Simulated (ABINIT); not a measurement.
# NbRu in ABINIT: the effect of functional

The system is NbRu.

```xyz
2
Lattice="2.3289 -1.6371 0.0000 2.3289 1.6371 0.0000 -0.0145 0.0000 4.2371" Properties=species:S:1:pos:R:3 pbc="T T T"
Ru    2.3217    0.0000    2.1185
Nb    0.0000    0.0000    0.0000
```

The cell comes from a database or a generator and needn't be the stable form of this composition.

Alike in all runs:

| Property | Result |
| --- | --- |
| Program | ABINIT 10.8.3 (patched build) |
| Task | single point |
| Potentials or basis | JTH PAW PBE v2.0 |
| Cutoff | 517 eV |
| k mesh | 10 × 10 × 6 |
| Occupations | fermi-dirac, width 0.05 eV |
| Spin | no spin polarisation |

| functional | pressure (GPa) |
| --- | --- |
| LDA | ? |
| PBEsol | -10.1 |
| RPBE | 0.5 |
| BLYP | 6.7 |
| AM05 | -11.2 |
| r2SCAN | -5.8 |
| SCAN | -8.4 |
| revPBE | -0.4 |
| PW91 | -2.6 |
| WC | -8.8 |

Task: What does the run with functional LDA give?

Result: Pressure -14.4 GPa.

Caveats: the PAW data sets were made with another functional, which shifts forces and pressure a little.

Runs at the PBE level aren't shown here.

Timing: 10 timed runs behind this (inputs of 2 atoms) needed 79 s to 4.9 min of wall time each (median 82 s), on one thread of Arm Neoverse V2. Of these: LDA single point, 79 s; WC single point, 80 s; PBEsol single point, 84 s; SCAN single point, 4.9 min. Each time covers all that its run computed. The hosts were shared, so the times are rough.
